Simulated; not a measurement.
## Ca-43 fingerprints of the forms of CaB₂H₈

Method: Kohn–Sham DFT, PBE, plane waves and PAW, scalar-relativistic, 420 eV cutoff. Q(Ca-43) = -40.80 mb, I = 7/2. The cells come from the Materials Project (computed, not necessarily observed phases), with the atoms as given or relaxed (PBE, cell held). Spin–orbit coupling is left out.

Problem. A calculated Ca-43 parameter set reads: |C_Q| = 0.990 MHz, η = 0.05. Which structure does it belong to?
A.
CaB2H8
```cif
data_structure
_symmetry_space_group_name_H-M 'P 1'
_symmetry_Int_Tables_number 1
_cell_length_a 5.8049
_cell_length_b 5.8049
_cell_length_c 7.7542
_cell_angle_alpha 107.947
_cell_angle_beta 107.947
_cell_angle_gamma 99.810
_cell_volume 226.09
loop_
_atom_site_label
_atom_site_type_symbol
_atom_site_fract_x
_atom_site_fract_y
_atom_site_fract_z
_atom_site_occupancy
Ca1 Ca 0.37443 0.62557 0.25000 1
Ca2 Ca 0.62557 0.37443 0.75000 1
B1 B 0.15941 0.40975 0.81876 1
B2 B 0.59025 0.84059 0.68124 1
B3 B 0.84059 0.59025 0.18124 1
B4 B 0.40975 0.15941 0.31876 1
H1 H 0.20916 0.23680 0.71326 1
H2 H 0.76320 0.79084 0.78674 1
H3 H 0.79084 0.76320 0.28674 1
H4 H 0.23680 0.20916 0.21326 1
H5 H 0.07574 0.32295 0.92097 1
H6 H 0.67705 0.92426 0.57903 1
H7 H 0.92426 0.67705 0.07903 1
H8 H 0.32295 0.07574 0.42097 1
H9 H 0.40239 0.65527 0.57902 1
H10 H 0.34473 0.59761 0.92098 1
H11 H 0.59761 0.34473 0.42098 1
H12 H 0.65527 0.40239 0.07902 1
H13 H 0.00518 0.47864 0.71364 1
H14 H 0.52136 0.99482 0.78636 1
H15 H 0.99482 0.52136 0.28636 1
H16 H 0.47864 0.00518 0.21364 1
```
B.
CaB2H8
Space group P4_2/m (No. 84); a = 6.9789, c = 4.3620 Å.

| site | Wyckoff | site symmetry | x | y | z |
| --- | --- | --- | --- | --- | --- |
| Ca | 2d | 2/m.. | 0.0000 | 0.5000 | 0.5000 |
| B | 4j | m.. | 0.7984 | 0.6836 | 0.0000 |
| H7 | 4j | m.. | 0.6232 | 0.6951 | 0.0000 |
| H11 | 8k | 1 | 0.8664 | 0.7611 | 0.7731 |
| H19 | 4j | m.. | 0.8286 | 0.5099 | 0.0000 |
C.
CaB2H8
Space group I-42d (No. 122); a = 5.9417, c = 13.1259 Å.

```csv
site,Wyckoff,site symmetry,x,y,z
Ca,4a,-4..,0.0000,0.0000,0.0000
B,8c,2..,0.0000,0.0000,0.2198
H7,16e,1,0.1414,0.9043,0.1677
H15,16e,1,0.3964,0.3706,0.7752
```

Solution. A. CaB2H8 in C2/c gives |C_Q| = 0.990 MHz, η = 0.05; there Ca has 12 H at 2.31–2.66 Å. CaB2H8 in P4_2/m gives |C_Q| = 1.32 MHz, η = 0.09; there Ca has 10 H at 2.29–2.49 Å. CaB2H8 in I-42d gives |C_Q| = 0.406 MHz, η = 0.00; there Ca has 12 H at 2.31–2.76 Å.

Run times: 3 timed runs behind this (inputs of 22 atoms) took 17 to 83 s of wall time each, on one thread of Intel Xeon 6975P-C (Granite Rapids) or Intel Xeon Platinum 8488C (Sapphire Rapids). Launch command: `dft run input.yaml --threads 1 --pin off --max-ram 2560MiB --backend cpu --events-out ev --progress --plain --runs-dir out`. The hosts were shared with other jobs. The program was a development build.
